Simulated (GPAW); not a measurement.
# GaN (P6_3mc) in GPAW: settings compared, part 2 of 3

GPAW 26.7.0.

### Step 3. Electron localisation function, WC

File run.py:

```python
from ase import Atoms
from ase.dft.bandgap import bandgap
from ase.io import write
from ase.units import Bohr, GPa
from gpaw import GPAW, PW, setup_paths
from gpaw.elf import elf_from_dft_calculation

setup_paths.insert(0, '.')

atoms = Atoms(['Ga', 'Ga', 'N', 'N'],
              cell=[[3.18, 0.0, 0.0],
                    [-1.59, 2.753960784, 0.0],
                    [0.0, 0.0, 5.166]],
              scaled_positions=[[0.6666666667, 0.3333333333, 0.5],
                                [0.3333333333, 0.6666666667, 0.0],
                                [0.6666666667, 0.3333333333, 0.875],
                                [0.3333333333, 0.6666666667, 0.375]],
              pbc=True)

calc = GPAW(mode=PW(680),
            xc='WC',
            kpts={'size': (5, 5, 3), 'gamma': True},
            occupations={'name': 'fermi-dirac', 'width': 0.01},
            nbands=18,
            convergence={'density': 1e-05, 'energy': 1e-05},
            maxiter=150,
            txt='gpaw.txt')
atoms.calc = calc
energy = atoms.get_potential_energy()
forces = atoms.get_forces()
stress = atoms.get_stress()
calc.write('gs.gpw')
write('result.traj', atoms)
print(f'Energy: {energy:.6f} eV')
print('Forces (eV/A):')
print(forces.round(4))
print('Stress (GPa):', (stress / GPa).round(3))
print('Fermi level:', round(calc.get_fermi_level(), 4), 'eV')
print(f'Gap: {bandgap(calc)[0]:.4f} eV, direct: {bandgap(calc, direct=True)[0]:.4f} eV')

# fields on the real-space grid
write('density.cube', atoms, data=calc.get_pseudo_density() * Bohr**3)
write('potential.cube', atoms, data=calc.get_electrostatic_potential())
write('elf.cube', atoms, data=elf_from_dft_calculation(calc).data)
```

Potentials or basis: PAW data sets generated in the run's folder for this functional, pw.

On the command line:

```sh
$ gpaw-setup -f WC Ga N
$ OMP_NUM_THREADS=1 python run.py
```

gpaw.txt:

```text
__  _  _
 | _ |_)|_||  |
 |__||  | ||/\| - 26.7.0

Input parameters:
  mode=PW(ecut=680.0),
  convergence={'density': 1e-05, 'energy': 1e-05},
  kpts=MonkhorstPack(size=(5, 5, 3), gamma=True),
  maxiter=150,
  nbands=18,
  occupations=Occupations(name='fermi-dirac', width=0.01),
  xc=XC(name='WC')

Diagonalizing LCAO Hamiltonian
Converting LCAO to pw mode

           N

           Ga
        N

        Ga

Atoms  # Å, Bohr magnetons
|   | symbol |         x |        y |        z |    initial magnetic moments |
|---|--------|-----------|----------|----------|-----------------------------|
| 0 |     Ga |  1.590000 | 0.917987 | 2.583000 | ( 0.0000,  0.0000,  0.0000) |
| 1 |     Ga | -0.000000 | 1.835974 | 0.000000 | ( 0.0000,  0.0000,  0.0000) |
| 2 |      N |  1.590000 | 0.917987 | 4.520250 | ( 0.0000,  0.0000,  0.0000) |
| 3 |      N | -0.000000 | 1.835974 | 1.937250 | ( 0.0000,  0.0000,  0.0000) |

Unit cell  # Å
| periodic |         x |        y |        z |  lengths |     angles |
|----------|-----------|----------|----------|----------|------------|
|      yes |  3.180000 | 0.000000 | 0.000000 | 3.180000 |  90.000000 |
|      yes | -1.590000 | 2.753961 | 0.000000 | 3.180000 |  90.000000 |
|      yes |  0.000000 | 0.000000 | 5.166000 | 5.166000 | 120.000000 |

Number of symmetries: 6
Symmetry operations  # r_c * U_cc + t_c -> r_c
|   | kind |            matrix            |
|---|------|------------------------------|
| 0 |  σ   |  1, 1, 0,  0,-1, 0,  0, 0, 1 |
| 1 |  E   |  1, 0, 0,  0, 1, 0,  0, 0, 1 |
| 2 |  C3  |  0, 1, 0, -1,-1, 0,  0, 0, 1 |
| 3 |  σ   |  0,-1, 0, -1, 0, 0,  0, 0, 1 |
| 4 |  σ   | -1, 0, 0,  1, 1, 0,  0, 0, 1 |
| 5 |  C3  | -1,-1, 0,  1, 0, 0,  0, 0, 1 |

BZ-sampling:
  Number of BZ points: 75
  Number of IBZ points: 12

  Monkhorst-Pack size: [5, 5, 3]
  Monkhorst-Pack shift: [0, 0, 0]

K-points  # in reciprocal-cell coordinates
|     |                                coordinates |     weight |
|-----|--------------------------------------------|------------|
|   0 | (  0.00000000,   0.00000000,   0.00000000) | 0.01333333 |
|   1 | (  0.00000000,   0.00000000,   0.33333333) | 0.02666667 |
|   2 | (  0.20000000,   0.00000000,  -0.33333333) | 0.08000000 |
|   3 | (  0.20000000,   0.00000000,   0.00000000) | 0.08000000 |
|   4 | (  0.20000000,   0.00000000,   0.33333333) | 0.08000000 |
|   5 | (  0.40000000,  -0.20000000,   0.00000000) | 0.08000000 |
|   6 | (  0.40000000,  -0.20000000,   0.33333333) | 0.16000000 |
|   7 | (  0.40000000,   0.00000000,  -0.33333333) | 0.08000000 |
|   8 | (  0.40000000,   0.00000000,   0.00000000) | 0.08000000 |
|   9 | (  0.40000000,   0.00000000,   0.33333333) | 0.08000000 |
| ... |                                            |            |
|  11 | (  0.40000000,   0.40000000,   0.33333333) | 0.16000000 |

Plane wave coefficients: 1846
Cutoff: 680.0 eV

Spin-components: 1 (collinear spins)
Bands:           18
Projectors:      20
Spin-degeneracy: 2
Datatype:        complex128

Parallelization:
  kpt:    1
  domain: 1
  band:   1

Density:
  Valence electrons: 16.0
  Components: 1
  Grid points: [20 20 32]
  Charge: 0.0  # |e|

Potential:
  Grid points: [20 20 32]

species:
  Ga:
    name:    Gallium
    Z:       31.0
    valence: 3
    core:    28
    charge:  0.0  # [|e|]
    compensation charges:
      type: gauss
      rc: 0.37  # [Å]
      lmax: 2
    cutoffs:
      filter: 2.06  # [Å]
      core: 4.17  # [Å]
    projectors
    | kind |    occ | energy [eV] | rcut [Å] |
    |------|--------|-------------|----------|
    |   4s |  2.000 |      -8.985 |    1.164 |
    |   4p |  1.000 |      -2.557 |    1.164 |
    |    s |        |      18.226 |    1.164 |
    |    p |        |      24.654 |    1.164 |
    |    d |        |       0.000 |    1.164 |

    Using partial waves for Ga as LCAO basis

  N:
    name:    Nitrogen
    Z:       7.0
    valence: 5
    core:    2
    charge:  0.0  # [|e|]
    compensation charges:
      type: gauss
      rc: 0.18  # [Å]
      lmax: 2
    cutoffs:
      filter: 1.11  # [Å]
      core: 0.96  # [Å]
    projectors
    | kind |    occ | energy [eV] | rcut [Å] |
    |------|--------|-------------|----------|
    |   2s |  2.000 |     -18.472 |    0.603 |
    |   2p |  3.000 |      -7.053 |    0.529 |
    |    s |        |       8.739 |    0.603 |
    |    p |        |      20.158 |    0.529 |
    |    d |        |       0.000 |    0.577 |

    Using partial waves for N as LCAO basis

Reference energy: -108700.941513  # eV

eigensolver:
  PPCG
  Converge bands: occupied
  niter=2

density mixing:
  MSR1-Mixer
  Pratt-step length: 0.05
  Maximum mixing coefficient: 0.75
  Old densities: 10
  SVD Regularization: 0.005
  Good broyden scale: 1.0
  Trust region scale: 1.0
  Backstep threshold: 4.0
  History deletion threshold: 6.0
  Fourier metric: weight=20.0, sigma=0.015

occupation numbers:
  Fermi-Dirac:
    width: 0.0100  # eV

poisson solver:
  ecut: 5440.0  # eV

xc functional:
  name: WC with 2 nearest neighbor stencil

convergence criteria:
- Maximum integral of absolute [dens]ity change: 1e-05 electrons / valence electron
- Maximum [total energy] change in last 3 cyles: 1e-05 eV / valence electron
- Maximum integral of absolute [eigenst]ate change: 4e-08 eV^2 / valence electron
maximum number of iterations: 150

SCF iterations
|iter     | |      energy | eigst |  dens |
|---------|-|-------------|-------|-------|
|iter:   1| |  -29.181437 | -0.26 |       |
|iter:   2| |  -28.266538 | -1.88 | -0.58 |
|iter:   3| |  -25.759756 | -0.56 | -0.64 |
|iter:   4| |  -25.746333 | -2.93 | -1.31 |
|iter:   5| |  -25.742285 | -3.50 | -1.59 |
|iter:   6| |  -25.742282 | -5.58 | -2.91 |
|iter:   7| |  -25.742291c| -6.38 | -3.26 |
|iter:   8| |  -25.742291c| -7.48c| -4.24 |
|iter:   9| |  -25.742291c| -7.55c| -4.51 |
|iter:  10| |  -25.742291c| -8.24c| -5.09c|

Converged in 10 steps
Energy contributions relative to reference atoms: (reference = -108700.941513)

Energy contributions:
  Kinetic:          68.688158
  Coulomb:         -60.391599
  Zero:              0.193613
  External:          0.000000
  Xc:              -34.232463
  Entropy:          -0.000000
  Spinorbit:         0.000000
  ----------------------------
  Free energy:     -25.742291
  Extrapolated:    -25.742291

dipole moment: (-0.000024, -0.000040, -11.598783)  # |e|*Ang

Fermi level: 7.049
Eigenvalues  # (at kpt = [0.000, 0.000, 0.000])
| band index |      eig [eV] | occ [0-2] |
|------------|---------------|-----------|
|          0 |        -9.595 |     2.000 |
|          1 |        -7.170 |     2.000 |
|          2 |        -0.770 |     2.000 |
|          3 |         5.329 |     2.000 |
|          4 |         5.329 |     2.000 |
|          5 |         6.332 |     2.000 |
[... 8 lines left out ...]
|         14 |        18.149 |     0.000 |
|         15 |        18.149 |     0.000 |
|        ... |               |           |
|         17 |        21.584 |     0.000 |

Gap: 2.006 eV
Transition (v -> c):
  (s=0, k=0, n=7, [0.00, 0.00, 0.00]) -> (s=0, k=0, n=8, [0.00, 0.00, 0.00])
No difference between direct/indirect transitions

Forces  # eV/Ang
|        x |        y |        z |
|----------|----------|----------|
|  0.00000 |  0.00000 | -0.17378 |  # Ga   0
| -0.00000 |  0.00000 | -0.17376 |  # Ga   1
|  0.00000 | -0.00000 |  0.17337 |  # N    2
|  0.00000 | -0.00000 |  0.17325 |  # N    3

Stress tensor  # eV/Ang^3
|         x |         y |         z |
|-----------|-----------|-----------|
| -0.039400 |  0.000000 |  0.000000 |
|  0.000000 | -0.039400 |  0.000000 |
|  0.000000 |  0.000000 | -0.052417 |

# Writing to gs.gpw (mode='')
```

stdout:

```text
Energy: -25.742291 eV
Forces (eV/A):
[[ 0.      0.     -0.1738]
 [-0.      0.     -0.1738]
 [ 0.     -0.      0.1734]
 [ 0.     -0.      0.1733]]
Stress (GPa): [-6.313 -6.313 -8.398  0.     0.     0.   ]
Fermi level: 7.0486 eV
Gap: 2.0056 eV, direct: 2.0056 eV
```

What came out:

```
Free energy            : -25.7423 eV
Pressure               : 7.0 GPa
Largest force          : 0.174 eV/Å
Band gap on the k mesh : 2.01 eV, direct
```

Forces on the atoms (eV/Å):
```
Ga   0.000  0.000 -0.174
Ga   0.000  0.000 -0.174
N    0.000  0.000  0.173
N    0.000  0.000  0.173
```

Caveat: the k mesh is coarse (spacing up to 0.46 Å⁻¹), so the values aren't converged; the cutoff is short for stress and forces, so pressures can be off by a GPa or more; the data sets keep Ga 3d, Li 1s and Be 1s frozen, and some such compounds lay over 1.5 % in volume off other programs.

### Step 4. Relaxation of cell and atoms, r2SCAN+D3(BJ)

File run.py:

```python
from ase.calculators.mixing import SumCalculator
from ase.filters import FrechetCellFilter
from ase.io import read, write
from ase.optimize import BFGS
from dftd3.ase import DFTD3
from gpaw import GPAW, PW

atoms = read('GaN.xyz')

calc = GPAW(mode=PW(800),
            xc='MGGA_X_R2SCAN+MGGA_C_R2SCAN',
            kpts={'size': (7, 7, 4), 'gamma': True},
            occupations={'name': 'fermi-dirac', 'width': 0.05},
            nbands=18,
            convergence={'density': 1e-05, 'energy': 1e-05},
            maxiter=150,
            txt='gpaw.txt')
atoms.calc = SumCalculator([calc, DFTD3(method='r2scan', damping='d3bj')])
opt = BFGS(FrechetCellFilter(atoms), trajectory='relax.traj', logfile='-')
done = opt.run(fmax=0.02, steps=60)
calc.write('gs.gpw')
write('result.traj', atoms)
print('Converged:', done)
print('Cell:', atoms.cell.cellpar().round(4))
print('Volume:', round(atoms.get_volume(), 4))
print(atoms.get_scaled_positions().round(5))
```

File GaN.xyz:

```xyz
4
Lattice="3.1800000000 0.0000000000 0.0000000000 -1.5900000000 2.7539607840 0.0000000000 0.0000000000 0.0000000000 5.1660000000" Properties=species:S:1:pos:R:3 pbc="T T T"
Ga     1.5900000002      0.9179869279      2.5830000000
Ga    -0.0000000002      1.8359738561      0.0000000000
N      1.5900000002      0.9179869279      4.5202500000
N     -0.0000000002      1.8359738561      1.9372500000
```

Potentials or basis: GPAW PAW data sets (gpaw-data 1.2.1), pw.

On the command line:

```sh
$ OMP_NUM_THREADS=1 python run.py
```

gpaw.txt:

```text
__  _  _
 | _ |_)|_||  |
 |__||  | ||/\| - 26.7.0

Input parameters:
  mode=PW(ecut=800.0),
  convergence={'density': 1e-05, 'energy': 1e-05},
  kpts=MonkhorstPack(size=(7, 7, 4), gamma=True),
  maxiter=150,
  nbands=18,
  occupations=Occupations(name='fermi-dirac', width=0.05),
  xc=XC(name='MGGA_X_R2SCAN+MGGA_C_R2SCAN')

Diagonalizing LCAO Hamiltonian
Converting LCAO to pw mode

           N

           Ga
        N

        Ga

Atoms  # Å, Bohr magnetons
|   | symbol |         x |        y |        z |    initial magnetic moments |
|---|--------|-----------|----------|----------|-----------------------------|
| 0 |     Ga |  1.590000 | 0.917987 | 2.583000 | ( 0.0000,  0.0000,  0.0000) |
| 1 |     Ga | -0.000000 | 1.835974 | 0.000000 | ( 0.0000,  0.0000,  0.0000) |
| 2 |      N |  1.590000 | 0.917987 | 4.520250 | ( 0.0000,  0.0000,  0.0000) |
| 3 |      N | -0.000000 | 1.835974 | 1.937250 | ( 0.0000,  0.0000,  0.0000) |

Unit cell  # Å
| periodic |         x |        y |        z |  lengths |     angles |
|----------|-----------|----------|----------|----------|------------|
|      yes |  3.180000 | 0.000000 | 0.000000 | 3.180000 |  90.000000 |
|      yes | -1.590000 | 2.753961 | 0.000000 | 3.180000 |  90.000000 |
|      yes |  0.000000 | 0.000000 | 5.166000 | 5.166000 | 120.000000 |

Number of symmetries: 6
Symmetry operations  # r_c * U_cc + t_c -> r_c
|   | kind |            matrix            |
|---|------|------------------------------|
| 0 |  σ   |  1, 1, 0,  0,-1, 0,  0, 0, 1 |
| 1 |  E   |  1, 0, 0,  0, 1, 0,  0, 0, 1 |
| 2 |  C3  |  0, 1, 0, -1,-1, 0,  0, 0, 1 |
| 3 |  σ   |  0,-1, 0, -1, 0, 0,  0, 0, 1 |
| 4 |  σ   | -1, 0, 0,  1, 1, 0,  0, 0, 1 |
| 5 |  C3  | -1,-1, 0,  1, 0, 0,  0, 0, 1 |

BZ-sampling:
  Number of BZ points: 196
  Number of IBZ points: 28
[... 182 lines left out ...]
Gap: 2.551 eV
Transition (v -> c):
  (s=0, k=0, n=7, [0.00, 0.00, 0.00]) -> (s=0, k=0, n=8, [0.00, 0.00, 0.00])
No difference between direct/indirect transitions

Stress tensor  # eV/Ang^3
|         x |         y |         z |
|-----------|-----------|-----------|
| -0.040516 |  0.000000 |  0.000000 |
|  0.000000 | -0.040516 |  0.000000 |
|  0.000000 |  0.000000 | -0.053745 |

Forces  # eV/Ang
|       x |       y |        z |
|---------|---------|----------|
| 0.00000 | 0.00000 | -0.18454 |  # Ga   0
| 0.00000 | 0.00000 | -0.18429 |  # Ga   1
| 0.00000 | 0.00000 |  0.17870 |  # N    2
| 0.00000 | 0.00000 |  0.17471 |  # N    3

Interpolating wave functions to new cell

           N

           Ga
        N

        Ga

Atoms  # Å, Bohr magnetons
|   | symbol |         x |        y |         z |    initial magnetic moments |
|---|--------|-----------|----------|-----------|-----------------------------|
| 0 |     Ga |  1.591911 | 0.919090 |  2.584836 | ( 0.0000,  0.0000,  0.0000) |
| 1 |     Ga | -0.000000 | 1.838181 | -0.002641 | ( 0.0000,  0.0000,  0.0000) |
| 2 |      N |  1.591911 | 0.919090 |  4.530652 | ( 0.0000,  0.0000,  0.0000) |
| 3 |      N | -0.000000 | 1.838181 |  1.943115 | ( 0.0000,  0.0000,  0.0000) |

Unit cell  # Å
| periodic |         x |         y |        z |  lengths |     angles |
|----------|-----------|-----------|----------|----------|------------|
|      yes |  3.183822 | -0.000000 | 0.000000 | 3.183822 |  90.000000 |
|      yes | -1.591911 |  2.757271 | 0.000000 | 3.183822 |  90.000000 |
|      yes |  0.000000 |  0.000000 | 5.174962 | 5.174962 | 120.000000 |

Number of symmetries: 6
Symmetry operations  # r_c * U_cc + t_c -> r_c
|   | kind |            matrix            |
|---|------|------------------------------|
| 0 |  σ   |  1, 1, 0,  0,-1, 0,  0, 0, 1 |
| 1 |  E   |  1, 0, 0,  0, 1, 0,  0, 0, 1 |
| 2 |  C3  |  0, 1, 0, -1,-1, 0,  0, 0, 1 |
| 3 |  σ   |  0,-1, 0, -1, 0, 0,  0, 0, 1 |
| 4 |  σ   | -1, 0, 0,  1, 1, 0,  0, 0, 1 |
| 5 |  C3  | -1,-1, 0,  1, 0, 0,  0, 0, 1 |

BZ-sampling:
  Number of BZ points: 196
  Number of IBZ points: 28
[... 429 lines left out ...]
Gap: 2.434 eV
Transition (v -> c):
  (s=0, k=0, n=7, [0.00, 0.00, 0.00]) -> (s=0, k=0, n=8, [0.00, 0.00, 0.00])
No difference between direct/indirect transitions

Stress tensor  # eV/Ang^3
|         x |         y |         z |
|-----------|-----------|-----------|
| -0.020549 | -0.000000 | -0.000000 |
| -0.000000 | -0.020549 | -0.000000 |
| -0.000000 | -0.000000 | -0.013108 |

Forces  # eV/Ang
|        x |       y |        z |
|----------|---------|----------|
| -0.00000 | 0.00000 |  0.09029 |  # Ga   0
|  0.00000 | 0.00000 |  0.09005 |  # Ga   1
| -0.00000 | 0.00000 | -0.09760 |  # N    2
|  0.00000 | 0.00000 | -0.09660 |  # N    3

Interpolating wave functions to new cell

           N

        N  Ga

        Ga

Atoms  # Å, Bohr magnetons
|   | symbol |         x |        y |         z |    initial magnetic moments |
|---|--------|-----------|----------|-----------|-----------------------------|
| 0 |     Ga |  1.600638 | 0.924129 |  2.596114 | ( 0.0000,  0.0000,  0.0000) |
| 1 |     Ga | -0.000000 | 1.848258 | -0.007907 | ( 0.0000,  0.0000,  0.0000) |
| 2 |      N |  1.600638 | 0.924129 |  4.564281 | ( 0.0000,  0.0000,  0.0000) |
| 3 |      N | -0.000000 | 1.848258 |  1.960056 | ( 0.0000,  0.0000,  0.0000) |
[... 697 lines left out ...]
Stress tensor  # eV/Ang^3
|         x |         y |         z |
|-----------|-----------|-----------|
| -0.010178 | -0.000000 | -0.000000 |
| -0.000000 | -0.010178 |  0.000000 |
|  0.000000 |  0.000000 | -0.009804 |

Forces  # eV/Ang
|        x |        y |        z |
|----------|----------|----------|
|  0.00000 |  0.00000 | -0.00074 |  # Ga   0
| -0.00000 | -0.00000 | -0.00073 |  # Ga   1
| -0.00000 |  0.00000 | -0.00711 |  # N    2
|  0.00000 |  0.00000 | -0.00703 |  # N    3

# Writing to gs.gpw (mode='')
```

Results:

```yaml
Free_energy: -41.7657 eV
Relaxed_volume: 11.58 Å³/atom
Relaxed_cell: a = 3.204 Å, b = 3.204 Å, c = 5.210 Å, α = 90.00°, β = 90.00°, γ = 120.00°
Space_group_after_relaxing_to_0.05_Å: P6_3mc (No. 186)
Energy_gained_by_relaxing: 6.0 meV/atom
Ionic_steps: 6
Pressure_after_relaxing: 0.0 GPa
Largest_force_after_relaxing: 0.007 eV/Å
Band_gap_on_the_k_mesh: 2.39 eV, direct
Dispersion_energy_per_atom: -0.118 eV
```

Forces in eV/Å, atoms in the order of the input:
```
Ga   0.000  0.000 -0.001
Ga   0.000  0.000 -0.001
N    0.000  0.000 -0.007
N    0.000  0.000 -0.007
```

The path:
```tsv
step	energy change (eV)	largest force (eV/Å)	pressure (GPa)	volume (Å³)
1	0.0000	0.1848	5.47	45.24
2	-0.0081	0.0889	4.46	45.43
3	-0.0214	0.0973	1.23	46.07
4	-0.0230	0.0808	0.47	46.22
5	-0.0240	0.0276	-0.05	46.33
6	-0.0240	0.0068	-0.04	46.33
```

Final structure:
```
Ga N
1.0
     3.20430    0.00000    0.00000
    -1.60215    2.77501    0.00000
     0.00000    0.00000    5.21016
Ga N
2 2
Direct
  0.66667 0.33333 0.49888
  0.33333 0.66667 0.99888
  0.66667 0.33333 0.87591
  0.33333 0.66667 0.37588
```

Levels at points of the mesh, in eV from the valence-band top:
| k point | band 5 | band 6 | band 7 | band 8 | band 9 | band 10 | band 11 | band 12 |
| --- | --- | --- | --- | --- | --- | --- | --- | --- |
| (0.00, 0.00, 0.00) | -1.04 | -0.02 | 0.00 | 0.00 | 2.39 | 4.81 | 9.99 | 10.52 |
| (0.00, 0.00, 0.50) | -0.54 | -0.54 | -0.54 | -0.54 | 4.79 | 4.79 | 9.19 | 9.20 |

Caveat: the data sets keep Ga 3d, Li 1s and Be 1s frozen, and some such compounds lay over 1.5 % in volume off other programs; the real-space grid changes only in steps as the cell moves; the PAW data sets were made with another functional, which shifts forces and pressure a little. Zero-point motion and thermal expansion aren't in these numbers.

(Part 2 of 3 ends here.)
